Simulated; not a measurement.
TaF3:

```xyz
4
Lattice="3.9012 0.0000 0.0000 0.0000 3.9012 0.0000 0.0000 0.0000 3.9012" Properties=species:S:1:pos:R:3 pbc="T T T"
Ta    0.0000    0.0000    0.0000
F     0.0000    0.0000    1.9506
F     0.0000    1.9506    0.0000
F     1.9506    0.0000    0.0000
```

Base run:

| Quantity | Value |
| --- | --- |
| Program | unnamed code |
| Functional | PBE |
| Potentials or basis | PseudoDojo standard (PBE files) |
| Cutoff | 1143 eV |
| Density cutoff | 4572 eV |
| k mesh | 7 × 7 × 7 |
| Occupations | fermi-dirac, width 0.05 eV |
| Spin | no spin polarisation |

Its results: band gap on the k mesh none (metal or under the smearing width); pressure 24.7 GPa.

Q: The run is repeated on the same cell with these changes: potentials or basis from PseudoDojo standard (PBE files) to built-in PAW earlier set; cutoff from 1143 eV to 1050 eV; density cutoff from 4572 eV to 4200 eV; valence electrons from 34 to 48. What comes out?

A: Band gap on the k mesh none (metal or under the smearing width); pressure 25.7 GPa.

Not every run made on this cell is shown here.

Cost: of two timed runs behind this (PBE single point; inputs of 4 atoms), the shorter needed 4.3 s of wall time and the longer 7.7 s, on 2 threads of Arm Neoverse V1. The hosts were shared, and the program was a development build.
